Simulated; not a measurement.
**ScPd₃ under strain**

Computed with DFT PBEsol, scalar-relativistic, plane waves, PAW. Run with 420 eV cutoff, 14×14×14 k-mesh, Gaussian smearing of 0.10 eV, no spin polarisation.

Reference structure (relaxed):

```yaml
crystal:
  lattice:
    - [3.94288, 0.00000, 0.00000]
    - [0.00000, 3.94288, 0.00000]
    - [0.00000, 0.00000, 3.94288]
  atoms:
    - { symbol: Sc, position: [0.00000, 0.00000, 0.00000] }
    - { symbol: Pd, position: [0.00000, 0.50000, 0.50000] }
    - { symbol: Pd, position: [0.50000, 0.00000, 0.50000] }
    - { symbol: Pd, position: [0.50000, 0.50000, 0.00000] }
```

Deformation: all cell vectors scaled alike, the atoms relaxed, all within the symmetry that the strain leaves. Energies are extrapolated to zero smearing. On this cell's mesh the reference holds a stress of up to 0.10 GPa.

| strain (%) | ΔE (meV/atom) | a (Å) | b (Å) | c (Å) |
| --- | --- | --- | --- | --- |
| -6.0 | 329.7 | 3.706 | 3.706 | 3.706 |
| -4.0 | 134.4 | 3.785 | 3.785 | 3.785 |
| -2.0 | 30.6 | 3.864 | 3.864 | 3.864 |
| +0.0 | 0.0 | 3.943 | 3.943 | 3.943 |
| +2.0 | 27.4 | 4.022 | 4.022 | 4.022 |
| +4.0 | 100.4 | 4.101 | 4.101 | 4.101 |
| +6.0 | 208.7 | 4.179 | 4.179 | 4.179 |

Task: What stiffness (1/V) d²E/dε² at zero strain does a cubic fit over all points give?

Result: A cubic fit gives (1/V) d²E/dε² = 1567 GPa at zero strain (nine times the bulk modulus at fixed shape).

Cost: 7 of the runs behind this (PBEsol single point; inputs of 4 atoms) took 6.3 to 8 s of wall time each (median 7.4 s), on one thread of Intel Xeon Platinum 8488C (Sapphire Rapids). Launch command: `dft run input.yaml --threads 1 --pin off --max-ram 2560MiB --backend cpu --events-out ev --progress --plain --runs-dir out`. The hosts were shared with other jobs. The program was a development build.
